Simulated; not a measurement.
# Phonon-limited resistivity of LiPt, calculated with an electronic-structure code

Space group P-6m2 (No. 187), 2 atoms in the cell of the first input below: a = 2.758 Å, b = 2.758 Å, c = 4.229 Å, α = 90.00°, β = 90.00°, γ = 120.00°.

The structure is a measured one, not always of the ambient phase, relaxed without spin–orbit coupling to zero pressure (pressure 0.0 GPa with this functional, without spin–orbit coupling). Functional: PBE.

Input:

```yaml
crystal:
  lattice:
    - [2.7583135714, 0.0, 0.0]
    - [-1.3791567857, 2.3887696245, 0.0]
    - [0.0, 0.0, 4.2285925138]
  atoms:
    - { symbol: Li, position: [0.0, 0.0, 0.5] }
    - { symbol: Pt, position: [0.6666666667, 0.3333333333, 0.0] }
basis:
  ecutwfc: 420
  ecutrho_ratio: 4
kpoints:
  mp_grid: { grid: [14, 14, 8] }
hamiltonian:
  xc: pbe
scf:
  occupations: { method: methfessel_paxton, width: 0.2 }
output: {}
phonons:
  supercell: [2, 2, 2]
  qpath:
    path:
      - [[0.0, 0.0, 0.0], [0.5, 0.0, 0.0], [0.33333333, 0.33333333, 0.0], [0.0, 0.0, 0.0], [0.0, 0.0, 0.5], [0.5, 0.0, 0.5], [0.33333333, 0.33333333, 0.5], [0.0, 0.0, 0.5]]
      - [[0.5, 0.0, 0.5], [0.5, 0.0, 0.0]]
      - [[0.33333333, 0.33333333, 0.5], [0.33333333, 0.33333333, 0.0]]
    npoints: 6
  electrical_resistivity: { mesh: [28, 28, 16], temperatures: [50, 100, 200, 300, 500] }
  superconductivity: { mesh: [28, 28, 16], eliashberg_equations: false }
```

```bash
dft run input.yaml --threads 8 --pin off --max-ram 15360MiB --backend cpu --events-out ev --progress --plain --runs-dir out
```

Time: 90 s on 8 threads of Arm Neoverse V2, on a shared host, peak memory 2.7 GiB.

λ_tr,xx from the finest mesh down: 0.261, 0.253, 0.279. The next coarser mesh moves the resistivity at 300 K by 7 % along the axis that moves most.

The run gives λ_tr,xx = 0.261 and a Drude plasma energy ħω_p,xx = 7.83 eV.

Estimate the resistivity along x at 300 K from the high-temperature formula.

ħ/τ = 2π λ_tr k_B T = 0.0424 eV and ρ = 1/(ε0 ω_p² τ) = 5.14 μΩ cm. The Boltzmann solution gives 4.38 μΩ cm, so the estimate is 17 % high.

| T (K) | ρ_xx (μΩ cm) | ρ_zz (μΩ cm) | formula, xx | R_H, field along x (10⁻¹¹ m³/C) | R_H, field along z (10⁻¹¹ m³/C) |
| --- | --- | --- | --- | --- | --- |
| 50 | 0.22 | 0.56 | 0.86 | -20.5 | 11.8 |
| 100 | 1.02 | 2.21 | 1.71 | -16.6 | 20.6 |
| 200 | 2.72 | 5.98 | 3.43 | -15.7 | 21.7 |
| 300 | 4.38 | 9.88 | 5.14 | -15.6 | 21.5 |
| 500 | 7.62 | 17.50 | 8.57 | -15.5 | 21.2 |

The sign of R_H depends on the direction of the field, so it shows no single kind of carrier. At 300 K the next coarser mesh moves R_H by up to 2 %.

At 50 K the solution is 0.26 times the linear formula, and at 500 K 0.89 times. The formula is meant for temperatures above the phonon energies and for bands that vary little within k_B T.

Caveats: melting below the highest temperature wasn't checked; no spin-orbit coupling, which matters for these elements; not converged in the fine mesh; small supercell, couplings not converged in it.

Resistivity along z is more than twice that along x at every temperature. This suggests that conduction runs mainly through the hexagonal Pt layers, where close Pt–Pt contacts favour d-band dispersion, while the intervening Li layers weaken the coupling along z. Without a plasma energy for z, lower band velocity can't be separated from stronger scattering in that direction.

The steep fall in resistivity on cooling reflects the freezing out of phonons and the growing share of small-angle scattering, which relaxes a current inefficiently; the linear formula, with its fixed λ_tr, follows neither change. The formula still lies above the Boltzmann solution at 500 K, probably because the stiffer modes, likely those dominated by light Li, aren't yet fully classical, and because the electron distribution can adjust to scattering that varies over the Fermi surface.

The Hall coefficients change most between 50 and 100 K and little above 200 K. In a metal this points to a shifting balance of mean free paths between electron-like and hole-like parts of the Fermi surface, rather than to a changing carrier density.
